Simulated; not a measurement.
# Ta2O5: relaxation of cell and atoms with r2SCAN+rVV10

Crystal: Ta2O5.

```
CELL_PARAMETERS angstrom
3.67700 0.00000 0.00000
0.00000 3.89700 0.00000
0.00000 0.00000 6.21700
ATOMIC_POSITIONS crystal
Ta 0.00000 0.00000 0.00000
Ta 0.50000 0.00000 0.50000
O 0.00000 0.50000 0.00000
O 0.50000 0.00000 0.00000
O 0.50000 0.50000 0.50000
O 0.00000 0.00000 0.68100
O 0.00000 0.00000 0.31900
```

```yaml
Program: an electronic-structure code
Task: relaxation of cell and atoms
Functional: r2SCAN
Dispersion: rVV10
Potentials_or_basis: built-in PAW
Cutoff: "500 eV (not typed: the program's choice for these potentials)"
k_mesh: 7 × 7 × 5
Occupations: fermi-dirac, width 0.05 eV
Spin: no spin polarisation
```

The relaxed volume is 12.96 Å³/atom and the relaxed cell is a = 3.663 Å, b = 3.853 Å, c = 6.430 Å, α = 90.00°, β = 90.00°, γ = 90.00°. The space group after relaxing (to 0.05 Å) is Pmmm (No. 47). The energy gained by relaxing is 19.5 meV/atom, the ionic steps are 6 and the pressure after relaxing is 0.0 GPa. The band gap on the k mesh is 0.79 eV, indirect (least direct gap 1.06 eV).

The path:
```tsv
step	energy change (eV)	largest force (eV/Å)	volume (Å³)
1	0.0000	0.7837	89.09
2	-0.1263	0.4913	90.53
3	-0.1347	0.0888	90.62
4	-0.1355	0.0031	90.73
5	-0.1355	0.0000	90.74
6	-0.1363	0.0006	90.74
```

Final structure:
```xyz
7
Lattice="3.6628 0.0000 0.0000 0.0000 3.8531 0.0000 0.0000 0.0000 6.4297" Properties=species:S:1:pos:R:3 pbc="T T T"
Ta    0.0000    0.0000    0.0000
Ta    1.8314    0.0000    3.2148
O     0.0000    1.9266    0.0000
O     1.8314    0.0000    0.0000
O     1.8314    1.9266    3.2148
O     0.0000    0.0000    4.3694
O     0.0000    0.0000    2.0603
```

Levels at points of the mesh, in eV from the valence-band top:
| k point | band 25 | band 26 | band 27 | band 28 | band 29 | band 30 | band 31 | band 32 |
| --- | --- | --- | --- | --- | --- | --- | --- | --- |
| (0.00, 0.00, 0.00) | -1.61 | -0.95 | -0.80 | -0.65 | 0.90 | 1.35 | 1.67 | 2.68 |

Wall time 35 s on 4 threads of Arm Neoverse V2, with other jobs on the host, peak memory 0.73 GiB.

Caveat: odd divisions of the mesh miss points on the zone boundary, where band edges often lie, so the gap on the mesh can be too wide; the plane-wave basis is chosen anew once the cell has moved, so the energies of steps on either side of that aren't comparable; spin-orbit coupling is left out, which moves the levels of the heavy elements; the PAW data sets come from PBE, with cores solved anew for the run's functional, which leaves a small shift of forces and pressure. Zero-point motion and thermal expansion aren't in these numbers.
